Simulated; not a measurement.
## How far is PAW off for LuAs?

```
Lu As
1.0
     0.00000    2.83819    2.83819
     2.83819    0.00000    2.83819
     2.83819    2.83819    0.00000
Lu As
1 1
Direct
  0.50000 0.50000 0.50000
  0.00000 0.00000 0.00000
```

Atom numbers follow the list: Lu1, As2.

The cell is the one relaxed in the Materials Project (mp-2017), not relaxed further here; entries there can be hypothetical.

Spin–orbit coupling is left out, though it moves levels of the heavy atoms by tenths of an eV or more.

Methods: DFT, PBE, PAW with the program's default frozen-core files, scalar-relativistic; DFT, PBE, all-electron LAPW, scalar-relativistic.

For PAW: a Γ-centred 10×10×10 k mesh, Fermi–Dirac smearing of 0.08 eV, cutoff 420 eV, no spin polarisation. LAPW targets a basis error of 0.5 meV/atom. The runs share mesh, smearing and spin set-up. Plane-wave (PAW) pressures include the program's estimate of the Pulay term.

Stress and pressure are positive in compression.

Levels count from the Fermi level.

```tsv
quantity	PAW	LAPW
pressure (GPa)	0.86	0.87
highest filled level at X (eV)	-0.539	-0.539
lowest empty level at X (eV)	2.846	2.846
highest filled level at U (eV)	-1.585	-1.585
lowest empty level at U (eV)	1.252	1.252
```

PAW's pressure differs from the LAPW value by about 0.01 GPa or less.

Of two timed runs behind this (inputs of 2 atoms), the shorter took 6.8 s of wall time and the longer 26 s, on one thread (processor not recorded). The program was a development build.
